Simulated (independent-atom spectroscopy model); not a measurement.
Calculated thin-foil intensities (RBEB ionisation, xraylib yields and rates) for an ideal detector. Only a fixed set of main lines is modelled (Kα, Kβ; from Sc Lℓ, Lη, Lα, Lβ1-4,6,15, Lγ1-3; from Gd Mα and Mβ, which are rough), and Siegbahn partners within 80 eV are merged at their weighted mean. Lines under 0.5 % are left out. Conditions: 200 keV beam, spectrum up to 10 keV.

**Question.** Every element of the compound shows at least one peak. Which elements are present, and in what ratio?

| energy (keV) | relative intensity |
| --- | --- |
| 0.525 | 100.0 |
| 1.740 | 33.5 |
| 1.836 | 0.93 |
| 3.045 | 1.4 |
| 3.443 | 38.1 |
| 3.663 | 16.1 |
| 3.690 | 39.3 |
| 3.734 | 6.7 |
| 3.905 | 4.5 |
| 4.013 | 4.9 |
| 4.132 | 1.9 |
| 4.376 | 1.3 |

In this model the signal per atom, relative to the largest, is 0.509 for the peak at 0.525, 0.853 for the peak at 1.740, 0.971 for the peak at 3.443, 1.00 for the peak at 3.690.

**Answer.** CaSiSnO₅. Assignments: 0.525 O Kα1,2, 1.740 Si Kα1,2, 1.836 Si Kβ1,3, 3.045 Sn Lℓ, 3.443 Sn Lα1,2, 3.663 Sn Lβ1, 3.690 Ca Kα1,2, 3.734 Sn Lβ3,4, 3.905 Sn Lβ2,15, 4.013 Ca Kβ1,3, 4.132 Sn Lγ1, 4.376 Sn Lγ2,3. Intensity over signal per atom gives O 100.0/0.509 ≈ 200, Si 33.5/0.853 ≈ 39, Sn 38.1/0.971 ≈ 39, Ca 39.3/1.00 ≈ 39, in the ratio 5 : 1 : 1 : 1.
